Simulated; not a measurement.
Wanted: the native input for a run.

* Task: relaxation of cell and atoms
* Functional: PBEsol
* Potentials or basis: built-in PAW
* Cutoff: 420 eV (not typed: the program's choice for these potentials)
* k mesh: 7 × 7 × 7
* Occupations: fermi-dirac, width 0.05 eV
* Spin: collinear spin, ferromagnetic start
* Starting moments: [0.0, 0.0, 0.0, 1.0, 1.0] μB

Crystal: LaNi2As2.

```
CELL_PARAMETERS angstrom
-2.05534 2.05534 5.01821
2.05534 -2.05534 5.01821
2.05534 2.05534 -5.01821
ATOMIC_POSITIONS crystal
La 0.00000 0.00000 0.00000
As 0.36184 0.36184 0.00000
As 0.63816 0.63816 0.00000
Ni 0.75000 0.25000 0.50000
Ni 0.25000 0.75000 0.50000
```

The cell is a database's computed one.

These files were run (other wordings do the same):

input.yaml

```yaml
crystal:
  lattice:
    - [-2.0553376152, 2.0553376152, 5.0182108307]
    - [2.0553376152, -2.0553376152, 5.0182108307]
    - [2.0553376152, 2.0553376152, -5.0182108307]
  atoms:
    - { symbol: La, position: [0.0, 0.0, 0.0] }
    - { symbol: As, position: [0.36183914, 0.36183914, 0.0] }
    - { symbol: As, position: [0.63816086, 0.63816086, 0.0] }
    - { symbol: Ni, position: [0.75, 0.25, 0.5], spin: 1.0 }
    - { symbol: Ni, position: [0.25, 0.75, 0.5], spin: 1.0 }
hamiltonian:
  xc: pbesol
  pseudopotentials: { kind: paw }
magnetization:
  spin_polarized: true
kpoints:
  mp_grid: { grid: [7, 7, 7] }
scf:
  occupations: { method: fermi_dirac, width: 0.05 }
output:
  forces: true
  stress: true
  eigenvalues: true
relax:
  f_tol: 0.01
  max_steps: 40
  cell: { stress_tol: 0.05 }
```

Potentials or basis: built-in PAW.

Launch:

```sh
$ dft run input.yaml --threads 2 --pin off --max-ram 5632MiB --backend cpu --events-out ev --progress --plain --runs-dir out
```

Results of the run:

| Quantity | Value |
| --- | --- |
| Relaxed volume | 16.71 Å³/atom |
| Relaxed cell | a = 5.758 Å, b = 5.758 Å, c = 5.758 Å, α = 138.31°, β = 138.31°, γ = 60.43° |
| Space group after relaxing (to 0.05 Å) | I4/mmm (No. 139) |
| Energy gained by relaxing | 3.0 meV/atom |
| Ionic steps | 6 |
| Pressure after relaxing | 0.0 GPa |
| Band gap on the k mesh | none (metal or under the smearing width) |
| Net moment | 0.00 μB per cell |
| Absolute moment | 0.00 μB per cell |

Caveat: the plane-wave basis is chosen anew once the cell has moved, so the energies of steps on either side of that aren't comparable; the PAW data sets come from PBE, with cores solved anew for the run's functional, which leaves a small shift of forces and pressure; the starting moments weren't kept.

Wall time 43 s on 2 threads of Intel(R) Xeon(R) 6975P-C (Granite Rapids), on a shared host, peak memory 0.66 GiB.
